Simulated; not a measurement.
**A plane-wave run on LaTe**

input.yaml

```yaml
crystal:
  lattice:
    - [0.0, 3.23685767, 3.23685767]
    - [3.23685767, 0.0, 3.23685767]
    - [3.23685767, 3.23685767, 0.0]
  atoms:
    - { symbol: La, position: [0.0, 0.0, 0.0] }
    - { symbol: Te, position: [0.5, 0.5, 0.5] }
  symmetry: { tolerance: 0.0003 }
kpoints:
  mp_grid: { grid: [9, 9, 9], shift: [0, 0, 0] }
  band_path:
    path:
      - [0.0, 0.0, 0.0]
      - [0.5, 0.0, 0.5]
      - [0.625, 0.25, 0.625]
      - [0.375, 0.375, 0.75]
      - [0.0, 0.0, 0.0]
      - [0.5, 0.5, 0.5]
      - [0.5, 0.25, 0.75]
      - [0.5, 0.0, 0.5]
    npoints: 8
magnetization:
  spin_polarized: false
scf:
  occupations: { method: cold, width: 0.0237 }
  lower_state_search: "off"
  max_iter: 200
hamiltonian:
  pseudopotentials: { kind: paw }
  xc: pbe
basis:
  ecutwfc: 420
  fft_grid_basis: typed
output:
  forces: true
  stress: true
  eigenvalues: true
  bader: true
  populations: true
  elf: true
  write_potential: true
  volumetric_format: npy
  dos:
    e_range: [-12, 8]
    de: 0.05
    projected: { site_lists: { La: [La], Te: [Te] } }
checkpoint:
  read: saved_state
```

The run starts from an earlier solution of this cell. 

Parts of the output:

```
Free energy (F): -13233.2377 eV
Harris-Foulkes:  -13233.2377 eV  (|F-HF|=1.66e-8)
Internal energy: -13233.2375 eV  (E = F + TS)
E sigma→0 (E₀):  -13233.2376 eV
Entropy (-TS):   -0.0002 eV (-0.076 meV/atom)
Fermi energy:    11.3126 eV
--- Per-component energies (eV) ---
  E_band       = -285.2784
  E_kinetic    = 372.6174
  E_local      = -1652.3149  (includes V_loc(G=0)·N_el)
  E_nonlocal   = -212.8204
  E_hartree    = 952.6632
  E_xc         = -263.8060
  E_vxc        = -252.0855  (∫ρ·V_xc dr)
  E_paw        = -10080.6019  (= ΣΔE_a)
  E_vpaw       = -445.9992  (= ΣTr[D̂ρ^β])
  E_aug_tail   = -0.0001  (compensation charges beyond the density's cutoff)
  E_ewald      = -2348.9748
  E_smearing   = -0.0002  (= −TS)
--- Forces (eV/Å), atoms counted from 1 ---
  atom   1  La     0.0000     0.0000     0.0000
  atom   2  Te     0.0000     0.0000     0.0000
--- Stress (GPa, compression-positive) ---
        0.3287       0.0000       0.0000
        0.0000       0.3287       0.0000
        0.0000       0.0000       0.3287
  P = ⅓ Tr σ = 0.3287 GPa (3.287 kbar)
--- Löwdin populations: 2 sites ---
  site symbol       q [e]
     0     La     10.9155
     1     Te     16.0213
  spilling = 0.0023 (of n_electrons = 27.0000)
```

Origin: a database entry at a rescaled volume. Caveats: odd electron count without spin polarisation, so a magnetic state may lie lower; f levels without a U or exact exchange are poorly placed.

Timing: the run behind this (2 atoms in its input) needed 11 s on one thread (processor not recorded). The program was a development build.
